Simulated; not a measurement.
Runs of the program on SiO2 (Cristobalite). It takes space group P4_12_12 (No. 92, tetragonal). The conventional cell has a = 4.982 Å, b = 4.982 Å, c = 6.963 Å, α = 90.00°, β = 90.00°, γ = 90.00°. Si (site symmetry 2) has 4 O at 1.60 to 1.61 Å as nearest neighbours. O (site symmetry 1) is surrounded by 2 Si at 1.60 to 1.61 Å.

```tsv
level	gap on the mesh (eV)	pressure (GPa)	relaxed volume (Å³/atom)
PBE+D4	5.66	0.0	(c)
PBE+D3(BJ)	5.65	0.0	(b)
PBE+D3(BJ)-ATM	5.64	0.0	14.02
PBE	5.51	0.0	(a)
```

Alike in all rows: task relaxation of cell and atoms; potentials or basis built-in PAW; no spin polarisation; cell relaxed; k mesh 6 × 6 × 4; cutoff (eV) 420; smearing fermi-dirac 0.05 eV.

**Question.** Fill in the values left out.

**Answer.** (a) 15.28; (b) 13.92; (c) 13.77.

Caveats: the plane-wave basis is chosen anew once the cell has moved, so the energies of steps on either side of that aren't comparable.

A k mesh can miss the band edges.

Time and hardware: 4 timed runs behind this (inputs of 12 atoms) took 58 to 79 s of wall time each, on 4 threads of Arm Neoverse V1. Of these: PBE+D3(BJ) cell relaxation, 63 s; PBE+D4 cell relaxation, 79 s. Each time covers all that its run computed. The hosts were shared, and the program was a development build.
